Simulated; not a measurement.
How much do the gradients of Cs3Bi2Cl9 depend on the method?

Cell: a Materials Project structure (computed, not necessarily an observed phase) whose atoms were relaxed with PBE, the cell held.

```cif
data_Cs3Bi2Cl9
_symmetry_space_group_name_H-M 'P321'
_symmetry_Int_Tables_number 150
_cell_length_a 7.6889
_cell_length_b 7.6889
_cell_length_c 9.4997
_cell_angle_alpha 90.000
_cell_angle_beta 90.000
_cell_angle_gamma 120.000
loop_
_atom_site_label
_atom_site_type_symbol
_atom_site_symmetry_multiplicity
_atom_site_Wyckoff_symbol
_atom_site_fract_x
_atom_site_fract_y
_atom_site_fract_z
Cs1 Cs 1 a 0.0000 0.0000 0.0000
Cs2 Cs 2 d 0.6667 0.3333 0.6588
Bi Bi 2 d 0.6667 0.3333 0.1875
Cl6 Cl 3 e 0.4827 0.0000 0.0000
Cl9 Cl 6 g 0.1611 0.8228 0.6644
```

One atom of each set is listed.

First run. Level of theory: DFT, PBE, plane waves and PAW, scalar-relativistic, 420 eV cutoff, Γ-centred 4×4×3 k-points, Fermi–Dirac smearing 0.02 eV.

```json
{"site": "Cs1", "V_zz (10²¹ V/m²)": "-0.52", "η": "0.00"}
{"site": "Cs2", "V_zz (10²¹ V/m²)": "0.84", "η": "0.00"}
{"site": "Bi", "V_zz (10²¹ V/m²)": "-4.13", "η": "0.00"}
{"site": "Cl6", "V_zz (10²¹ V/m²)": "10.90", "η": "0.04"}
{"site": "Cl9", "V_zz (10²¹ V/m²)": "12.19", "η": "0.02"}
```

Second run. The same atoms and settings, except that the functional is r2SCAN and the cutoff is 500 eV.

(1) What does the second run give?

Results:

(1) 

```csv
site,V_zz,η,change of V_zz
Cs1,-0.58,0.00,-0.06
Cs2,0.92,0.00,+0.08
Bi,-4.62,0.00,-0.49
Cl6,10.11,0.03,-0.79
Cl9,11.75,0.02,-0.44
```

The largest change of V_zz is on Cl6, from 10.90 to 10.11. In per cent, |V_zz| changes by +10 to +12 on Cs, +12 on Bi, -7 to -4 on Cl (all sites that start above 0.5).

Spin–orbit coupling is left out, which by the program's warning shifts gradients at and beside Bi by some per cent, and by up to a factor of two.

Of two timed runs behind this (inputs of 14 atoms), the shorter took 85 s of wall time and the longer 86 s, on one thread of Intel Xeon Platinum 8259CL (Skylake/Cascade Lake). Launch command: `dft run input.yaml --threads 1 --pin off --max-ram 2560MiB --backend cpu --events-out ev --progress --plain --runs-dir out`. The hosts were shared, and the program was a development build.
